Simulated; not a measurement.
## MoS₂ (R-3m): electronic heat capacity and spin susceptibility from the density of states

Level of theory: DFT PBE+D3(BJ), scalar-relativistic, plane waves, PAW.

Plane waves to 420 eV, a k mesh through Γ of 18×18×18 on the computed 3-atom cell and Gaussian smearing (0.10 eV); no spin polarisation.

Relaxed cell: R-3m, a = 3.133 Å, b = 3.133 Å, c = 17.877 Å, α = 90.00°, β = 90.00°, γ = 120.00°, 3 atoms in the primitive cell. This form isn't the usual stable structure of the compound.

The density of states at the Fermi level is 0.896 states/eV in the cell of 3 atoms (1 formula unit; both spins, tetrahedra on a 27×27×27 mesh).

Q: What Sommerfeld coefficient and Pauli susceptibility does this give?

A: Per formula unit N(E_F) = 0.896 states/eV. γ = (π²/3) k_B² N(E_F) N_A = 2.357 mJ/(mol K²) per state/eV, so γ = 2.1 mJ/(mol K²), a mole of formula units. χ_P = μ_B² N(E_F) N_A = 3.23×10⁻⁵ emu/mol per state/eV gives 2.9×10⁻⁵ emu/mol. This is the bare band result: a measured γ of the same phase is as a rule larger by a factor 1 + λ from phonons and spin fluctuations, the spin part of χ is larger by the Stoner factor, and a measured χ also holds orbital and core terms. N(E_F) at one energy is sensitive to the mesh where the density of states has sharp peaks.

A ferromagnetic start lost its moments in a first run, so spin was left out; other magnetic orders weren't tried.

Time and hardware: a run of the PBE+D3(BJ) single point behind this (3 atoms in its input) needed 2.2 min (wall time) on one thread of Intel Xeon Platinum 8259CL (Skylake/Cascade Lake). Command: `dft run input.yaml --threads 1 --pin off --max-ram 2560MiB --backend cpu --events-out ev --progress --plain --runs-dir out`. The host was shared, and the program was a development build.
